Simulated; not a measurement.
CrClO: energy against total moment

These are results of an electronic-structure code, DFT PBE, scalar-relativistic, plane waves, PAW, not measurements.

```xyz
6
Lattice="3.1901 0.0000 0.0000 0.0000 3.8666 0.0000 0.0000 0.0000 7.9525" Properties=species:S:1:pos:R:3 pbc="T T T"
Cr    0.0000    0.0000    0.8433
Cr    1.5950    1.9333    7.1092
Cl    0.0000    1.9333    5.4190
Cl    1.5950    0.0000    2.5335
O     1.5950    0.0000    7.5375
O     0.0000    1.9333    0.4150
```

| Item | Value |
| --- | --- |
| plane-wave cutoff | 420 eV |
| Γ-centred k-mesh | 8×8×4 |
| occupation rule | Gaussian smearing, 0.02 eV |

The total moment of the cell is held at each value, at fixed atoms.

Site moments are spin moments in atom-centred spheres that scale with the neighbour distance.

| held moment (μB/cell) | E above lowest (meV/atom) | P (GPa) | site moments (μB) |
| --- | --- | --- | --- |
| 0.00 | 488.9 | -4.5 | none over 0.05 |
| 1.00 | 367.9 | -1.2 | Cr +0.40 (×2) |
| 2.00 | 305.7 | 0.0 | Cr +0.79 (×2) |
| 3.00 | ? | ? | ? |
| 4.00 | ? | ? | ? |
| 5.00 | 126.8 | -0.2 | Cr +2.04 (×2) |
| 6.00 | 0.0 | 1.9 | Cr +2.40 (×2) |
| 7.00 | ? | ? | ? |
| 8.00 | 693.9 | 10.9 | Cr +2.71 (×2), Cl +0.26 (×2), O +0.22 (×2) |

(1) Fill in the withheld rows.

Results:

(1) The withheld rows:

```json
{"held moment (μB/cell)": "3.00", "E above lowest (meV/atom)": "294.6", "P (GPa)": "-0.8", "site moments (μB)": "Cr +1.21 (×2)"}
{"held moment (μB/cell)": "4.00", "E above lowest (meV/atom)": "238.4", "P (GPa)": "-1.0", "site moments (μB)": "Cr +1.63 (×2)"}
{"held moment (μB/cell)": "7.00", "E above lowest (meV/atom)": "317.9", "P (GPa)": "6.4", "site moments (μB)": "Cr +2.57 (×2), Cl +0.16 (×2), O +0.08 (×2)"}
```

Cost: 9 timed runs behind this (PBE single point; inputs of 6 atoms) took 32 to 60 s of wall time each (median 54 s), on one thread of Arm Neoverse V1. Launch command: `dft run input.yaml --threads 1 --pin off --max-ram 2560MiB --backend cpu --events-out ev --progress --plain --runs-dir out`. The hosts were shared, so the times are rough. The program was a development build.
